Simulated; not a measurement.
GaGeTe:

```
Te Ge Ga
1.0
     2.03608    1.17553   12.00491
    -2.03608    1.17553   12.00491
     0.00000   -2.35107   12.00491
Te Ge Ga
2 2 2
Cartesian
  0.0000 0.0000 31.9222
  0.0000 0.0000 4.0925
  0.0000 0.0000 24.4095
  0.0000 0.0000 11.6053
  0.0000 0.0000 26.8456
  0.0000 0.0000 9.1691
```

The cell is a database's computed one.

Base run:

- Program: an electronic-structure code
- Functional: r2SCAN
- Potentials or basis: built-in PAW
- Cutoff: 500 eV (not typed: the program's choice for these potentials)
- k mesh: 8 × 8 × 8
- Occupations: fermi-dirac, width 0.05 eV
- Spin: no spin polarisation

Its results: band gap on the k mesh 0.60 eV, direct; pressure -0.1 GPa; largest force 0.011 eV/Å.

Problem. The run is repeated on the same cell with these changes: functional from r2SCAN to revPBE; cutoff from 500 eV (not typed: the program's choice for these potentials) to 420 eV (not typed: the program's choice for these potentials). What comes out?

Solution. Band gap on the k mesh 0.35 eV, direct; pressure 2.9 GPa; largest force 0.272 eV/Å.

r2SCAN gives the wider gap, since meta-GGAs in the generalised Kohn-Sham scheme recover part of the derivative discontinuity.

Caveats: spin-orbit coupling is left out, which moves the levels of the heavy elements; the PAW data sets come from PBE, with cores solved anew for the run's functional, which leaves a small shift of forces and pressure.

Wall time of the runs with 6 atoms in the input: revPBE band structure, 25 s; r2SCAN band structure, 28 s. They ran on 2 threads of Intel Xeon 6975P-C (Granite Rapids). Launch command: `dft run input.yaml --threads 2 --pin off --max-ram 5632MiB --backend cpu --events-out ev --progress --plain --runs-dir out`. The times give a sense of scale, and aren't a controlled comparison. The hosts were shared with other jobs. The program was a development build.
